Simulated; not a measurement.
Calculated gradients around a point defect for TiO2 with Sc replacing Ti

Defect: Sc replacing Ti, cell charge -1, 36 atoms; a supercell of TiO2 (rutile type, P4_2/mnm) built from a structure deposited in the COD, with the ions relaxed around the defect (PBE).

Space group Pmmm (No. 47); a = 6.4969, b = 6.4969, c = 8.8770 Å.

| site | Wyckoff | site symmetry | x | y | z |
| --- | --- | --- | --- | --- | --- |
| Sc | 1a | mmm | 0.0000 | 0.0000 | 0.0000 |
| Ti2 | 2q | mm2 | 0.0000 | 0.0000 | 0.3339 |
| Ti4 | 1f | mmm | 0.5000 | 0.5000 | 0.0000 |
| Ti5 | 2t | mm2 | 0.5000 | 0.5000 | 0.3339 |
| Ti7 | 2s | mm2 | 0.5000 | 0.0000 | 0.1656 |
| Ti8 | 1d | mmm | 0.5000 | 0.0000 | 0.5000 |
| Ti10 | 2r | mm2 | 0.0000 | 0.5000 | 0.1682 |
| Ti11 | 1g | mmm | 0.0000 | 0.5000 | 0.5000 |
| O13 | 2i | 2mm | 0.3122 | 0.0000 | 0.0000 |
| O14 | 4w | .m. | 0.3054 | 0.0000 | 0.3345 |
| O16 | 2k | 2mm | 0.8042 | 0.5000 | 0.0000 |
| O17 | 4x | .m. | 0.8019 | 0.5000 | 0.3354 |
| O19 | 4v | m.. | 0.5000 | 0.3050 | 0.1665 |
| O20 | 2p | m2m | 0.5000 | 0.3046 | 0.5000 |
| O22 | 4u | m.. | 0.0000 | 0.7970 | 0.1792 |
| O23 | 2n | m2m | 0.0000 | 0.8023 | 0.5000 |

One atom of each set is listed.

Computed with an electronic-structure code: DFT, PBE, plane waves and PAW (field gradients read without the response of the frozen cores, which leaves them typically 4 to 6 % off), scalar-relativistic, 420 eV cutoff, Γ-centred 4×4×3 k-points, Fermi–Dirac smearing 0.01 eV, cell charge -1.

V_zz is the principal component of the electric field gradient with the largest magnitude, η = (V_xx − V_yy)/V_zz and C_Q = eQV_zz/h.

Moments used: Q(45Sc) = -220.0 mb; Q(17O) = -25.58 mb; Q(47Ti) = 302.0 mb.

Task: What gradients do the nuclei at and around the defect feel?

Result: The run is not spin-polarised.

```json
{"site": "Sc", "atoms alike": "1", "distance (Å)": "0.00", "to the next image (Å)": "6.50", "V_zz (10²¹ V/m²)": "2.46", "η": "0.14", "C_Q (MHz)": "-13.1"}
{"site": "O13", "atoms alike": "2", "distance (Å)": "2.03", "to the next image (Å)": "4.47", "V_zz (10²¹ V/m²)": "-1.31", "η": "0.41", "C_Q (MHz)": "0.807"}
{"site": "O22", "atoms alike": "4", "distance (Å)": "2.07", "to the next image (Å)": "5.42", "V_zz (10²¹ V/m²)": "2.10", "η": "0.54", "C_Q (MHz)": "-1.30"}
{"site": "Ti2", "atoms alike": "2", "distance (Å)": "2.96", "to the next image (Å)": "5.91", "V_zz (10²¹ V/m²)": "3.25", "η": "0.34", "C_Q (MHz)": "23.7"}
{"site": "O16", "atoms alike": "2", "distance (Å)": "3.49", "to the next image (Å)": "3.49", "V_zz (10²¹ V/m²)": "-2.68", "η": "0.95", "C_Q (MHz)": "1.66"}
{"site": "Ti7", "atoms alike": "2", "distance (Å)": "3.57", "to the next image (Å)": "3.57", "V_zz (10²¹ V/m²)": "-3.48", "η": "0.43", "C_Q (MHz)": "-25.4"}
{"site": "O14", "atoms alike": "4", "distance (Å)": "3.57", "to the next image (Å)": "5.40", "V_zz (10²¹ V/m²)": "-2.33", "η": "0.97", "C_Q (MHz)": "1.44"}
{"site": "Ti10", "atoms alike": "2", "distance (Å)": "3.58", "to the next image (Å)": "3.58", "V_zz (10²¹ V/m²)": "2.72", "η": "0.77", "C_Q (MHz)": "19.9"}
{"site": "O19", "atoms alike": "4", "distance (Å)": "4.08", "to the next image (Å)": "4.08", "V_zz (10²¹ V/m²)": "2.57", "η": "0.98", "C_Q (MHz)": "-1.59"}
{"site": "Ti8", "atoms alike": "1", "distance (Å)": "5.50", "to the next image (Å)": "5.50", "V_zz (10²¹ V/m²)": "-2.80", "η": "0.59", "C_Q (MHz)": "-20.4"}
{"site": "O20", "atoms alike": "2", "distance (Å)": "5.85", "to the next image (Å)": "5.85", "V_zz (10²¹ V/m²)": "-2.85", "η": "0.88", "C_Q (MHz)": "1.76"}
```

The nearest sites are listed, then the nearest (where missing) and the farthest of each element: 11 of 16 sites, with |V_zz| up to 3.26 on the others.

In the pure host the sites of O and Ti aren't cubic and carry a gradient already, which isn't given here, so their values aren't the defect's effect alone.

The impurity has 6 O at 2.03–2.07 Å.

The defect repeats with the cell of 36 atoms, so it feels its images. O16, Ti7, Ti10, O19, Ti8 and O20 lie about as near to a second image as to the first, so V_zz and η there (zeros too) aren't those beside a lone defect. The relaxation keeps the site symmetry mmm of the start, so the impurity can't leave its site; a start off the site could end lower. A uniform background compensates the cell's charge. The cell keeps the host's lattice, and with the defect in it the PBE pressure is 6 GPa (in a charged cell this depends on the convention for the mean potential). Where η is near 1 the sign of V_zz means little.

The relaxation (5 steps) took 64 s of wall time (4.1 min of CPU time) and 2.3 GiB at its peak, on 4 threads of Intel Xeon 6975P-C (Granite Rapids) (x86_64; 16 cores open to the job, memory cap 8.0 GiB, no GPU), a shared host with a load of 0.3 a core.
